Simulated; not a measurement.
## Two inputs for TlF3

Cell: an entry of the Crystallography Open Database (COD), its atoms then relaxed with PBE in this cell.

```
CELL_PARAMETERS angstrom
5.82500 0.00000 0.00000
0.00000 7.02400 0.00000
0.00000 0.00000 4.85100
ATOMIC_POSITIONS crystal
Tl 0.37191 0.25000 0.03723
Tl 0.12809 0.75000 0.53723
Tl 0.87191 0.25000 0.46277
Tl 0.62809 0.75000 0.96277
F 0.52766 0.25000 0.62244
F 0.97234 0.75000 0.12244
F 0.02766 0.25000 0.87756
F 0.47234 0.75000 0.37756
F 0.16735 0.06595 0.34297
F 0.33265 0.93405 0.84297
F 0.66735 0.43405 0.15703
F 0.83265 0.56595 0.65703
F 0.83265 0.93405 0.65703
F 0.66735 0.06595 0.15703
F 0.33265 0.56595 0.84297
F 0.16735 0.43405 0.34297
```

Atom numbers follow the list; atoms alike are taken as one site, whose name carries the number of the first.

Reference run. All values are calculated (DFT, PBE, plane waves and PAW, scalar-relativistic, 420 eV cutoff, Γ-centred 4×3×5 k-points, Fermi–Dirac smearing 0.02 eV), not measured.

Task: The input is changed as follows: `total_charge`: not typed → 1; `scf.algorithm`: not typed → density_mixing; `scf.mixing.preconditioner`: not typed → kerker. What happens to V_zz (10²¹ V/m²) and η?

Result: 

| site | atom | V_zz reference | η reference | V_zz changed | η changed |
| --- | --- | --- | --- | --- | --- |
| Tl | 1 | -14.17 | 0.08 | -13.73 | 0.08 |
| F5 | 5 | 14.42 | 0.62 | 11.35 | 0.05 |
| F9 | 9 | -11.57 | 0.11 | -8.75 | 0.16 |

The largest change of V_zz is on F5, from 14.42 to 11.35. In per cent, |V_zz| changes by -3 on Tl, -24 to -21 on F (all sites that start above 2). Where |V_zz| stays above 0.1, η moves most on F5, from 0.62 to 0.05. The changed cell holds a charge of +1 on a uniform background, so it isn't the neutral crystal. It has an odd number of electrons and no spin polarisation, so the extra carrier is shared by both spins and spread out, where a real one carries spin and can localise. The gap no longer holds the Fermi energy in the changed run, so its gradients also hang on the k-mesh and the smearing.

On the reference run: At this cell the PBE pressure is 7 GPa, so with PBE the cell would grow if it were relaxed. Spin–orbit coupling is left out, which by the program's warning shifts gradients at and beside heavy atoms such as Tl by some per cent, and by up to a factor of two.

Time and hardware: of two timed runs behind this (inputs of 16 atoms), the shorter took 32 s of wall time and the longer 78 s, on one thread of Arm Neoverse V1. Launch command: `dft run input.yaml --threads 1 --pin off --max-ram 3072MiB --backend cpu --events-out ev --progress --plain --runs-dir out`. The hosts were shared, so the times are rough. The program was a development build.
